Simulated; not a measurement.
An input (plane waves, PAW) for LuNi2B2C that has something wrong with it:

```yaml
crystal:
  lattice:
    - [-1.7353491503, 1.7353491503, 5.2779719834]
    - [1.7353491503, -1.7353491503, 5.2779719834]
    - [1.7353491503, 1.7353491503, -5.2779719834]
  atoms:
    - { symbol: B, position: [0.3586230922, 0.3586230922, 0.0] }
    - { symbol: B, position: [0.6413769078, 0.6413769078, 0.0] }
    - { symbol: C, position: [0.5, 0.5, 0.0] }
    - { symbol: Lu, position: [0.0, 0.0, 0.0] }
    - { symbol: Ni, position: [0.75, 0.25, 0.5], spin: 0.8 }
    - { symbol: Ni, position: [0.25, 0.75, 0.5], spin: 0.8 }
basis:
  ecutwfc: 420
  ecutrho_ratio: 4
kpoints:
  mp_grid: { grid: [12, 12, 12] }
hamiltonian:
  xc: pbe
scf:
  occupations: { method: gaussian, width: 0.05 }
  mixing: { algorithm: anderson, beta: 0.001, ndim: 1 }
  max_iter: 60
output:
  forces: true
  stress: true
magnetization:
  spin_polarized: true
```

Launched as:
```sh
dft run input.yaml --threads 4 --pin off --max-ram 7168MiB --backend cpu --events-out ev --progress --plain --runs-dir out
```

Task: What is wrong with it?

Result: Mixing far too weak. Against the sound input: scf.mixing: {"algorithm": "anderson", "beta": 0.001, "ndim": 1} (the cap on iterations is only a precaution).

What the program printed:

```
SCF iter   1: F=—  HF=-26983.849940 eV  |F-HF|=—  |Δ(HF+E_count)|=         —  Δρ=1.66e-1 (↑1.66e-1 ↓8.20e-2)  dr2=3.75e1  dr2_m=1.28e0  M=0.404 μB ∫|m|=0.502 μB
Mixer restart at iter 1: flushing history
SCF iter   2: F=—  HF=-26983.803370 eV  |F-HF|=—  |Δ(HF+E_count)|=   4.66e-2  Δρ=1.66e-1 (↑1.66e-1 ↓8.17e-2)  dr2=3.73e1  dr2_m=1.28e0  M=0.403 μB ∫|m|=0.501 μB
SCF iter   3: F=—  HF=-26983.758830 eV  |F-HF|=—  |Δ(HF+E_count)|=   4.45e-2  Δρ=1.65e-1 (↑1.65e-1 ↓8.14e-2)  dr2=3.71e1  dr2_m=1.28e0  M=0.403 μB ∫|m|=0.501 μB
SCF iter   4: F=—  HF=-26983.711258 eV  |F-HF|=—  |Δ(HF+E_count)|=   4.76e-2  Δρ=1.65e-1 (↑1.65e-1 ↓8.10e-2)  dr2=3.69e1  dr2_m=1.28e0  M=0.402 μB ∫|m|=0.500 μB
SCF iter   5: F=—  HF=-26983.668814 eV  |F-HF|=—  |Δ(HF+E_count)|=   4.24e-2  Δρ=1.65e-1 (↑1.65e-1 ↓8.07e-2)  dr2=3.67e1  dr2_m=1.27e0  M=0.401 μB ∫|m|=0.499 μB
SCF iter   6: F=—  HF=-26983.621717 eV  |F-HF|=—  |Δ(HF+E_count)|=   4.71e-2  Δρ=1.64e-1 (↑1.64e-1 ↓8.03e-2)  dr2=3.65e1  dr2_m=1.27e0  M=0.401 μB ∫|m|=0.498 μB
SCF iter   7: F=—  HF=-26983.573899 eV  |F-HF|=—  |Δ(HF+E_count)|=   4.78e-2  Δρ=1.64e-1 (↑1.64e-1 ↓7.99e-2)  dr2=3.63e1  dr2_m=1.27e0  M=0.400 μB ∫|m|=0.497 μB
...
SCF iter  57: F=—  HF=-26981.577697 eV  |F-HF|=—  |Δ(HF+E_count)|=   3.59e-2  Δρ=1.42e-1 (↑1.42e-1 ↓6.47e-2)  dr2=2.72e1  dr2_m=1.14e0  M=0.395 μB ∫|m|=0.482 μB
SCF iter  58: F=—  HF=-26981.543064 eV  |F-HF|=—  |Δ(HF+E_count)|=   3.46e-2  Δρ=1.42e-1 (↑1.42e-1 ↓6.45e-2)  dr2=2.70e1  dr2_m=1.13e0  M=0.395 μB ∫|m|=0.482 μB
SCF iter  59: F=—  HF=-26981.509739 eV  |F-HF|=—  |Δ(HF+E_count)|=   3.33e-2  Δρ=1.41e-1 (↑1.41e-1 ↓6.42e-2)  dr2=2.69e1  dr2_m=1.13e0  M=0.395 μB ∫|m|=0.481 μB
SCF iter  60: F=—  HF=-26981.476339 eV  |F-HF|=—  |Δ(HF+E_count)|=   3.34e-2  Δρ=1.41e-1 (↑1.41e-1 ↓6.39e-2)  dr2=2.67e1  dr2_m=1.13e0  M=0.395 μB ∫|m|=0.481 μB
```

```
Error: did not converge after 60 iterations: dr2 = 2.67e1 (threshold 1.00e-7), under the density mixer `anderson`; raise `scf.max_iter`, which need not help a stalled SCF, or adjust the mixing (`scf.mixing`) or, under a smearing, its width (`scf.occupations.width`, in either direction: another width is another result); this SCF holds its density and magnetisation to the symmetry operations that it keeps, and cannot end on a state that breaks one of them: if the state sought breaks one, re-run with `crystal.symmetry.detect: false`, without `crystal.symmetry.time_reversal: true`, on a non-collinear deck whose state breaks time reversal, with `crystal.symmetry.time_reversal: false` beside it (there exact exchange or a DFT+U term alone can polarise the run; a magnetic state wants starting moments), where the deck allows it (that run may end on another state, and need not converge either); the …
```

The run ended without convergence. Cost: 64 s on 4 threads of Arm Neoverse V2 (shared host), peak memory 0.83 GiB. The run before the change (PBE, 420 eV, 12×12×12 mesh) gave:

| run | P (GPa) | gap on the mesh (eV) | cell moment (μB) | largest force component (eV/Å) |
| --- | --- | --- | --- | --- |
| sound | 0.0 | metal | 0.00 | 0.001 |

The two runs also differ in their start: the sound one had the moments 0.00, 0.00, 0.00, 0.00, 0.05, 0.05 μB typed, and went on from the state of an earlier run.

The chain of runs began from a structure of the Materials Project database, expanded in volume; all values here are this work's own. Such entries can be computed or ordered models and not known phases.
